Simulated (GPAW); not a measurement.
# YbSe in GPAW: convergence with plane-wave cutoff (eV)

YbSe:

```xyz
2
Lattice="0.0000 2.9335 2.9335 2.9335 0.0000 2.9335 2.9335 2.9335 0.0000" Properties=species:S:1:pos:R:3 pbc="T T T"
Yb    0.0000    0.0000    0.0000
Se    2.9335    2.9335    2.9335
```

* Program: GPAW 26.7.0
* Task: convergence study
* Functional: LDA
* Potentials or basis: the program's PAW data sets (release 1.2.1) made for this functional
* Cutoff: 300 eV
* Basis: pw
* k mesh: 6 × 6 × 6
* Occupations: fermi-dirac, width 0.05 eV
* Spin: collinear spin, ferromagnetic start
* Starting moments: [1.0, 0.0] μB

These are the settings of the first run; the series varies plane-wave cutoff (eV), with any setting tied to it.

Hardware: 1 thread of Arm Neoverse V1, on a shared host.

Task: The values tried are 300, 350, 400, 500, 600, 700, 800, 1000, 1200, loosest first. From which on does the pressure stay within 0.1 GPa of the tightest run that finished?

Result: From 800 on.

```
plane-wave cutoff (eV)  energy less the tightest run, at zero smearing (meV/atom)  pressure (GPa)  SCF cycles  CPU time (s)  peak memory (GiB)
                   300                                                     205.98           -6.74          15            28               0.16
                   350                                                     162.27           -7.46          15            30               0.16
                   400                                                      98.69           -7.69          15            27               0.17
                   500                                                      25.74           -5.95          15            50               0.19
                   600                                                      19.08           -5.63          15            54                0.2
                   700                                                       9.77           -5.76          15            75               0.22
                   800                                                       3.91           -5.53          15            84               0.24
                  1000                                                       1.82           -5.54          15            90               0.29
                  1200                                                       0.00           -5.46          15           160               0.34
```

Not settled before the last step: the energy (to 1 meV/atom). The tightest run that finished is the yardstick and may itself not be fully converged.

Caveat, for the tightest run too: one-centre terms of the f shell are cut off. The state reached can hang on the start; a lower one may exist.
